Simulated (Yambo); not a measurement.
Input of a Yambo 5.3.0 run:

optics10.in

```
optics
chi
Chimod= "HARTREE"
% BndsRnXd
 1 | 28 |
%
NGsBlkXd= 1 Ry
% LongDrXd
 1 | 0 | 0 |
%
% QpntsRXd
 1 | 1 |
%
% EnRngeXd
 0 | 15 | eV
%
% DmRngeXd
 0.05 | 0.05 | eV
%
ETStpsXd= 200
% XfnQP_E
 1.05 | 1.0 | 1.0 |
%
```

Contents of scf.in:

```
&CONTROL
  calculation = 'scf'
  prefix = 'pwscf'
  outdir = './tmp'
  pseudo_dir = './pseudo'
/
&SYSTEM
  ibrav = 0
  nat = 2
  ntyp = 2
  ecutwfc = 70
  nbnd = 20
  occupations = 'smearing'
  smearing = 'fd'
  degauss = 0.00367493
  force_symmorphic = .true.
/
&ELECTRONS
  conv_thr = 4d-10
  electron_maxstep = 120
  mixing_beta = 0.5
/
ATOMIC_SPECIES
I    126.9045 53_I_7_2.3_2.5_pbe_n_v1.0.upf
Cu    63.5460 29_Cu_19_1.7_1.9_pbe_n_v1.0.upf
CELL_PARAMETERS angstrom
   0.0000000000    3.0315000000    3.0315000000
   3.0315000000    0.0000000000    3.0315000000
   3.0315000000    3.0315000000    0.0000000000
ATOMIC_POSITIONS crystal
I      0.0000000000    0.0000000000    0.0000000000
Cu     0.7500000000    0.7500000000    0.7500000000
K_POINTS automatic
4 4 4 0 0 0
```

nscf.in

```
&CONTROL
  calculation = 'nscf'
  prefix = 'pwscf'
  outdir = './tmp'
  pseudo_dir = './pseudo'
/
&SYSTEM
  ibrav = 0
  nat = 2
  ntyp = 2
  ecutwfc = 70
  nbnd = 133
  occupations = 'fixed'
  force_symmorphic = .true.
/
&ELECTRONS
  conv_thr = 1d-08
  diago_full_acc = .true.
  diago_thr_init = 1d-06
/
ATOMIC_SPECIES
I    126.9045 53_I_7_2.3_2.5_pbe_n_v1.0.upf
Cu    63.5460 29_Cu_19_1.7_1.9_pbe_n_v1.0.upf
CELL_PARAMETERS angstrom
   0.0000000000    3.0315000000    3.0315000000
   3.0315000000    0.0000000000    3.0315000000
   3.0315000000    3.0315000000    0.0000000000
ATOMIC_POSITIONS crystal
I      0.0000000000    0.0000000000    0.0000000000
Cu     0.7500000000    0.7500000000    0.7500000000
K_POINTS automatic
4 4 4 0 0 0
```

Potentials or basis: SPMS 1.0 PBE.

Run with:

```console
$ OMP_NUM_THREADS=1 pw.x -in scf.in > scf.out
$ OMP_NUM_THREADS=1 pw.x -in nscf.in > nscf.out
$ cd tmp/pwscf.save; p2y; mv SAVE ../..; cd ../..
$ OMP_NUM_THREADS=1 yambo
$ OMP_NUM_THREADS=1 yambo -F optics10.in -J optics10 -C optics10_out
```

(1) Predict the electronic dielectric constant along the field.

(2) Estimate the electronic dielectric constant along the field, independent particles.

(3) Predict the band gap on the k mesh, mean-field level.

Results:

(1) 7.32.

(2) 7.79.

(3) 1.08 eV, direct.

Caveat: the k mesh is coarse (spacing up to 0.45 Å⁻¹), so the values aren't converged; the scissor is the correction of the direct gap in an earlier G0W0 run on the same states; spectra need much finer meshes, so this one isn't converged; these spectra lack excitons; spin-orbit coupling is left out, which moves the levels of the heavy elements.

Run time: the Yambo run behind this (2 atoms in its input) took 2.4 s of wall time on one thread of Intel Xeon Platinum 8488C (Sapphire Rapids). The host was shared, so the time is rough. The ground-state run before it isn't counted.
